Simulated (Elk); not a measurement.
# N K-edge absorption of N

```
N
1.0
     2.51947    0.00000    0.00000
    -1.25974    2.18193    0.00000
     0.00000    0.00000    2.44600
N
2
Direct
  0.66667 0.33333 0.25000
  0.33333 0.66667 0.75000
```

Atom numbers follow the list: N1, N2.

Conventional cell: a = 2.519 Å, b = 2.519 Å, c = 2.446 Å, α = 90.00°, β = 90.00°, γ = 120.00°. N (atom 1) is surrounded by 6 N at 1.90 Å.

The cell is the one relaxed in the Materials Project (mp-1061298), not relaxed further here; entries there can be hypothetical.

Theory: Elk 11.2.3 with local patches, DFT, PBE, all-electron APW+lo, Dirac cores, scalar-relativistic bands.

Sampling and basis: a Γ-centred 13×13×12 k mesh, Fermi–Dirac smearing of 0.272 eV, R·Kmax = 8 on the mean sphere radius, lmax = 10, no spin polarisation; no run of a second program bears this one out, and levels, gaps and moments can depend on Elk's basis and start.

The N 1s shell is put among the bands by a local orbital, and Im ε is summed over dipole transitions between independent particles: no core hole and no many-body shifts, Lorentzian width 0.27 eV, then smoothed by a Gaussian of σ = 0.45 eV. The mean is that of the xx, yy and zz components. Energies count from the threshold (the core level to the lowest empty state), 379 eV on the Kohn–Sham scale; measured edges lie higher. Heights depend on the basis, and the smearing of the occupations adds weight just under the threshold. Peak positions grow less certain, by 1 to 2 eV, past some 12 eV over an onset, and fine ripples come from the finite k mesh.

(1) Where do the distinct peaks (prominence of 5 units or more within the range shown) of the orientation-averaged spectrum lie (height, with the largest as 100)?

(2) Tabulate the spectrum, scaled to 100 at the maximum of the mean.

Answers

(1) 4.6 eV (100).

(2) 
```csv
E − threshold (eV),mean,E ∥ x,E ∥ y,E ∥ z
-1.5,4,4,4,3
-0.8,8,9,9,7
-0.2,19,20,20,16
0.4,32,34,34,29
1.1,45,46,46,42
1.7,57,60,60,50
2.3,65,71,71,53
3.0,72,77,77,62
3.6,82,82,82,83
4.2,96,87,87,115
4.9,97,77,77,135
5.5,64,48,48,97
6.2,27,20,20,40
6.8,9,7,7,13
7.4,4,4,4,6
8.1,3,2,2,4
8.7,2,2,2,2
9.3,2,1,1,2
10.0,1,1,1,1
10.6,1,1,1,1
11.2,1,1,1,1
11.9,1,1,1,1
12.5,1,1,1,1
13.1,1,1,1,1
13.8,1,2,2,1
14.4,2,3,3,1
15.0,4,5,5,2
15.7,6,8,8,2
16.3,9,12,12,3
16.9,12,16,16,4
17.6,13,17,17,5
```

Time and hardware: the Elk run behind this (2 atoms in its input) took 2 min on one thread (processor not recorded).
